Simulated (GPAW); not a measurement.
CsAu:

```
CELL_PARAMETERS angstrom
4.25800 0.00000 0.00000
0.00000 4.25800 0.00000
0.00000 0.00000 4.25800
ATOMIC_POSITIONS crystal
Au 0.00000 0.00000 0.00000
Cs 0.50000 0.50000 0.50000
```

Program: GPAW 26.7.0. Alike in all runs: task band structure; level PBEsol+U; potentials or basis PAW data sets generated in the run's folder for this functional, pw; no spin polarisation; cell as given; k mesh 6 × 6 × 6; cutoff (eV) 600; smearing fermi-dirac 0.05 eV.

**Question.** Order these runs on this cell by their band gap on the k mesh, lowest first.
A. U Au d U = 8 eV
B. U Au d U = 1 eV
C. U Au d U = 4 eV

**Answer.** A (0.22 eV), C (0.51 eV), B (0.75 eV).

Caveats: spin-orbit coupling is left out, which moves the levels of the heavy elements; the U is typed as a test and isn't derived for this compound.

A k mesh can miss the band edges.

Not every run made on this cell is shown here.

Timing: 3 timed runs behind this (PBEsol+U band structure; inputs of 2 atoms) took 91 to 95 s of wall time each, on one thread of Arm Neoverse V1. The hosts were shared with other jobs.
